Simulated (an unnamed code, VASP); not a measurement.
## One calculation of TiSi, two programs

```
CELL_PARAMETERS angstrom
3.72140 0.00000 0.00000
0.00000 1.76982 2.09581
0.00000 -1.76982 2.09581
ATOMIC_POSITIONS crystal
Ti 0.00000 0.04484 0.04484
Si 0.50000 0.55666 0.55666
```

Change from the starting cell: volume scaled by 0.94.

Alike in both runs: task single point; functional PBE; k mesh 7 × 10 × 10; occupations fermi-dirac, width 0.05 eV; no spin polarisation.

|  | VASP | unnamed code |
| --- | --- | --- |
| version | VASP 6.6.1 | unnamed code |
| potentials or method | VASP PAW PBE potentials, release 64 (Ti_sv, Si) | unnamed-code PAW |
| plane-wave cutoff (eV) | 520 | 420 |
| valence electrons in the cell | 16 | 16 |

VASP gave:

```
gap on the k mesh at the Fermi level (eV)       : none
pressure (GPa)                                  : 9.3
largest component of the traceless stress (GPa) : 2.82
rms of the force components (eV/Å)              : 0.037
```

Question: Estimate the unnamed code's values.

Answer: gap on the k mesh at the Fermi level (eV): none; pressure (GPa): 9.4; largest component of the traceless stress (GPa): 2.78; rms of the force components (eV/Å): 0.037.

Atom by atom the forces differ by 0.000 eV/Å (rms over components). A gap of «none» marks a metal or a gap that the smearing closes.

Cost of the runs:

- unnamed code: 1.7 s of wall time on 2 threads of an Arm Neoverse V2, started by `dft run input.yaml --threads 2 --pin off --max-ram 5120MiB --backend cpu --events-out ev --progress --plain --runs-dir out`.

Each time is that of a single run on a shared host, so it is rough. A run may also have computed things that aren't shown. The unnamed code was a development build.
